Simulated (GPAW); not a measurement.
# BaO2 (I4/mmm) in GPAW: single point with PBEsol

Aim: the single point of BaO2 with PBEsol.

All numbers are computed with GPAW 26.7.0; they aren't measurements. Logs are shortened: lines on timing, memory, paths and dates and some standing lists are left out, and cuts for length are marked. The log counts tension as positive stress, the text compression.

## (1) The crystal as given

The structure is tetragonal, space group I4/mmm (No. 139). Conventional cell: a = 3.802 Å, b = 3.802 Å, c = 6.779 Å, α = 90.00°, β = 90.00°, γ = 90.00°. Ba (site symmetry 4/mmm) is surrounded by 10 O at 2.65 to 2.79 Å. O (site symmetry 4mm) has 1 O at 1.48 Å as nearest neighbours.

## (2) Single point, PBEsol

run.py

```python
from ase import Atoms
from ase.dft.bandgap import bandgap
from ase.io import write
from ase.units import GPa
from gpaw import GPAW, PW, setup_paths

setup_paths.insert(0, '.')

atoms = Atoms(['Ba', 'O', 'O'],
              cell=[[-1.9008, 1.9008, 3.3893],
                    [1.9008, -1.9008, 3.3893],
                    [1.9008, 1.9008, -3.3893]],
              scaled_positions=[[0.0, 0.0, 0.0],
                                [0.6093, 0.6093, 0.0],
                                [0.3907, 0.3907, 0.0]],
              pbc=True)

calc = GPAW(mode=PW(600),
            xc='PBEsol',
            kpts={'size': (8, 8, 8), 'gamma': True},
            occupations={'name': 'fermi-dirac', 'width': 0.05},
            nbands=21,
            maxiter=120,
            txt='gpaw.txt')
atoms.calc = calc
energy = atoms.get_potential_energy()
forces = atoms.get_forces()
stress = atoms.get_stress()
calc.write('gs.gpw')
write('result.traj', atoms)
print(f'Energy: {energy:.6f} eV')
print('Forces (eV/A):')
print(forces.round(4))
print('Stress (GPa):', (stress / GPa).round(3))
print('Fermi level:', round(calc.get_fermi_level(), 4), 'eV')
print(f'Gap: {bandgap(calc)[0]:.4f} eV, direct: {bandgap(calc, direct=True)[0]:.4f} eV')
```

Potentials or basis: PAW data sets generated in the run's folder for this functional, pw.

Started as:

```sh
$ gpaw-setup -f PBEsol Ba O
$ OMP_NUM_THREADS=1 python run.py
```

gpaw.txt:

```text
__  _  _
 | _ |_)|_||  |
 |__||  | ||/\| - 26.7.0

Input parameters:
  mode=PW(ecut=600.0),
  kpts=MonkhorstPack(size=(8, 8, 8), gamma=True),
  maxiter=120,
  nbands=21,
  occupations=Occupations(name='fermi-dirac', width=0.05),
  xc=XC(name='PBEsol')

Diagonalizing LCAO Hamiltonian
Converting LCAO to pw mode

       O

       O

       Ba

Atoms  # Å, Bohr magnetons
|   | symbol |        x |         y |        z |    initial magnetic moments |
|---|--------|----------|-----------|----------|-----------------------------|
| 0 |     Ba | 0.000000 |  0.000000 | 0.000000 | ( 0.0000,  0.0000,  0.0000) |
| 1 |      O | 0.000000 | -0.000000 | 4.130201 | ( 0.0000,  0.0000,  0.0000) |
| 2 |      O | 0.000000 | -0.000000 | 2.648399 | ( 0.0000,  0.0000,  0.0000) |

Unit cell  # Å
| periodic |         x |         y |         z |  lengths |     angles |
|----------|-----------|-----------|-----------|----------|------------|
|      yes | -1.900800 |  1.900800 |  3.389300 | 4.325903 | 127.868841 |
|      yes |  1.900800 | -1.900800 |  3.389300 | 4.325903 | 127.868841 |
|      yes |  1.900800 |  1.900800 | -3.389300 | 4.325903 |  76.837597 |

Number of symmetries: 16
Symmetry operations  # r_c * U_cc + t_c -> r_c
|    | kind |            matrix            |
|----|------|------------------------------|
|  0 |  σ   |  1, 1, 1,  0, 0,-1,  0,-1, 0 |
|  1 |  C4  |  1, 1, 1,  0, 0,-1, -1, 0, 0 |
|  2 |  E   |  1, 0, 0,  0, 1, 0,  0, 0, 1 |
|  3 |  σ   |  1, 0, 0,  0, 1, 0, -1,-1,-1 |
|  4 |  σ   |  0, 1, 0,  1, 0, 0,  0, 0, 1 |
|  5 |  C2  |  0, 1, 0,  1, 0, 0, -1,-1,-1 |
|  6 |  C2  |  0, 0, 1, -1,-1,-1,  1, 0, 0 |
|  7 |  S4  |  0, 0, 1, -1,-1,-1,  0, 1, 0 |
|  8 |  C4  |  0, 0,-1,  1, 1, 1,  0,-1, 0 |
|  9 |  σ   |  0, 0,-1,  1, 1, 1, -1, 0, 0 |
| 10 |  σ   |  0,-1, 0, -1, 0, 0,  1, 1, 1 |
| 11 |  C2  |  0,-1, 0, -1, 0, 0,  0, 0,-1 |
| 12 |  C2  | -1, 0, 0,  0,-1, 0,  1, 1, 1 |
| 13 |  i   | -1, 0, 0,  0,-1, 0,  0, 0,-1 |
| 14 |  S4  | -1,-1,-1,  0, 0, 1,  1, 0, 0 |
| 15 |  C2  | -1,-1,-1,  0, 0, 1,  0, 1, 0 |

BZ-sampling:
  Number of BZ points: 512
  Number of IBZ points: 59

  Monkhorst-Pack size: [8, 8, 8]
  Monkhorst-Pack shift: [0.0625, 0.0625, 0.0625]

K-points  # in reciprocal-cell coordinates
|     |                                coordinates |     weight |
|-----|--------------------------------------------|------------|
|   0 | (  0.00000000,   0.00000000,   0.00000000) | 0.00195312 |
|   1 | (  0.12500000,  -0.12500000,   0.00000000) | 0.00781250 |
|   2 | (  0.12500000,  -0.12500000,   0.12500000) | 0.00781250 |
|   3 | (  0.12500000,   0.00000000,   0.00000000) | 0.01562500 |
|   4 | (  0.12500000,   0.12500000,  -0.12500000) | 0.00390625 |
|   5 | (  0.25000000,  -0.25000000,   0.00000000) | 0.00781250 |
|   6 | (  0.25000000,  -0.25000000,   0.12500000) | 0.01562500 |
|   7 | (  0.25000000,  -0.25000000,   0.25000000) | 0.00781250 |
|   8 | (  0.25000000,  -0.12500000,   0.00000000) | 0.03125000 |
|   9 | (  0.25000000,  -0.12500000,   0.12500000) | 0.01562500 |
| ... |                                            |            |
|  58 | (  0.50000000,   0.50000000,   0.50000000) | 0.00195312 |

Plane wave coefficients: 1661
Cutoff: 600.0 eV

Spin-components: 1 (collinear spins)
Bands:           21
Projectors:      16
Spin-degeneracy: 2
Datatype:        complex128

Parallelization:
  kpt:    1
  domain: 1
  band:   1

Density:
  Valence electrons: 22.0
  Components: 1
  Grid points: [25 25 25]
  Charge: 0.0  # |e|

Potential:
  Grid points: [25 25 25]

species:
  Ba:
    name:    Barium
    Z:       56.0
    valence: 10
    core:    46
    charge:  0.0  # [|e|]
    compensation charges:
      type: gauss
      rc: 0.37  # [Å]
      lmax: 2
    cutoffs:
      filter: 2.06  # [Å]
      core: 2.33  # [Å]
    projectors
    | kind |    occ | energy [eV] | rcut [Å] |
    |------|--------|-------------|----------|
    |   5s |  2.000 |     -33.673 |    1.164 |
    |   6s |  2.000 |      -3.245 |    1.164 |
    |   5p |  6.000 |     -18.749 |    1.164 |
    |    p |        |       0.000 |    1.164 |
    |    d |        |       0.000 |    1.164 |
    |    d |        |      27.211 |    1.164 |

    Using partial waves for Ba as LCAO basis

  O:
    name:    Oxygen
    Z:       8.0
    valence: 6
    core:    2
    charge:  0.0  # [|e|]
    compensation charges:
      type: gauss
      rc: 0.21  # [Å]
      lmax: 2
    cutoffs:
      filter: 1.17  # [Å]
      core: 0.83  # [Å]
    projectors
    | kind |    occ | energy [eV] | rcut [Å] |
    |------|--------|-------------|----------|
    |   2s |  2.000 |     -23.808 |    0.688 |
    |   2p |  4.000 |      -8.972 |    0.598 |
    |    s |        |       3.404 |    0.688 |
    |    p |        |      18.239 |    0.598 |
    |    d |        |       0.000 |    0.619 |

    Using partial waves for O as LCAO basis

Reference energy: -225258.661900  # eV

eigensolver:
  PPCG
  Converge bands: occupied
  niter=2

density mixing:
  MSR1-Mixer
  Pratt-step length: 0.05
  Maximum mixing coefficient: 0.75
  Old densities: 10
  SVD Regularization: 0.005
  Good broyden scale: 1.0
  Trust region scale: 1.0
  Backstep threshold: 4.0
  History deletion threshold: 6.0
  Fourier metric: weight=20.0, sigma=0.015

occupation numbers:
  Fermi-Dirac:
    width: 0.0500  # eV

poisson solver:
  ecut: 4800.0  # eV

xc functional:
  name: PBEsol with 2 nearest neighbor stencil

convergence criteria:
- Maximum [total energy] change in last 3 cyles: 0.0005 eV / valence electron
- Maximum integral of absolute [dens]ity change: 0.0001 electrons / valence electron
- Maximum integral of absolute [eigenst]ate change: 4e-08 eV^2 / valence electron
maximum number of iterations: 120

SCF iterations
|iter     | |      energy | eigst |  dens |
|---------|-|-------------|-------|-------|
|iter:   1| |  -19.607998 | +0.38 |       |
|iter:   2| |  -19.423971 | -1.80 | -1.01 |
|iter:   3| |  -18.635715 | -1.69 | -1.06 |
|iter:   4| |  -18.605303 | -2.92 | -1.58 |
|iter:   5| |  -18.604121 | -3.66 | -2.09 |
|iter:   6| |  -18.604143c| -5.09 | -2.78 |
|iter:   7| |  -18.604174c| -5.95 | -3.27 |
|iter:   8| |  -18.604175c| -7.63c| -3.95 |
|iter:   9| |  -18.604175c| -8.09c| -4.53c|

Converged in 9 steps
Energy contributions relative to reference atoms: (reference = -225258.661900)

Energy contributions:
  Kinetic:          17.569617
  Coulomb:         -15.200581
  Zero:              0.279275
  External:          0.000000
  Xc:              -21.252487
  Entropy:          -0.000000
  Spinorbit:         0.000000
  ----------------------------
  Free energy:     -18.604175
  Extrapolated:    -18.604175

dipole moment: (-22.183428, -22.183428, -1.383234)  # |e|*Ang

Fermi level: 8.148
Eigenvalues  # (at kpt = [0.000, 0.000, 0.000])
| band index |      eig [eV] | occ [0-2] |
|------------|---------------|-----------|
|          0 |       -19.096 |     2.000 |
|        ... |               |           |
|          3 |        -3.806 |     2.000 |
|          4 |        -3.802 |     2.000 |
|          5 |        -3.802 |     2.000 |
|          6 |         0.767 |     2.000 |
|          7 |         3.626 |     2.000 |
|          8 |         3.626 |     2.000 |
[... 8 lines left out ...]
|         17 |        15.006 |     0.000 |
|         18 |        16.258 |     0.000 |
|        ... |               |           |
|         20 |        26.837 |     0.000 |

Gap: 2.027 eV
Transition (v -> c):
  (s=0, k=58, n=10, [0.50, 0.50, 0.50]) -> (s=0, k=58, n=11, [0.50, 0.50, 0.50])
No difference between direct/indirect transitions

Forces  # eV/Ang
|        x |        y |        z |
|----------|----------|----------|
| -0.00000 |  0.00000 |  0.00000 |  # Ba   0
| -0.00000 |  0.00000 | -0.16327 |  # O    1
|  0.00000 | -0.00000 |  0.16327 |  # O    2

Stress tensor  # eV/Ang^3
|         x |         y |         z |
|-----------|-----------|-----------|
|  0.027212 |  0.000000 | -0.000000 |
|  0.000000 |  0.027212 | -0.000000 |
| -0.000000 | -0.000000 |  0.022354 |

# Writing to gs.gpw (mode='')
```

It took 26 s on 1 thread of Intel Xeon Platinum 8488C (Sapphire Rapids), shared host; peak memory 0.2 GiB.

Results:

```yaml
Free_energy: -18.6042 eV
Pressure: -4.1 GPa
Largest_force: 0.163 eV/Å
Band_gap_on_the_k_mesh: 2.03 eV, direct
```

Forces in eV/Å, atoms in the order of the input:
```
Ba   0.000  0.000  0.000
O    0.000  0.000 -0.163
O    0.000  0.000  0.163
```

Caveat: the cutoff is short for stress and forces, so pressures can be off by a GPa or more; spin-orbit coupling is left out, which moves the levels of the heavy elements. A k mesh can miss the band edges.
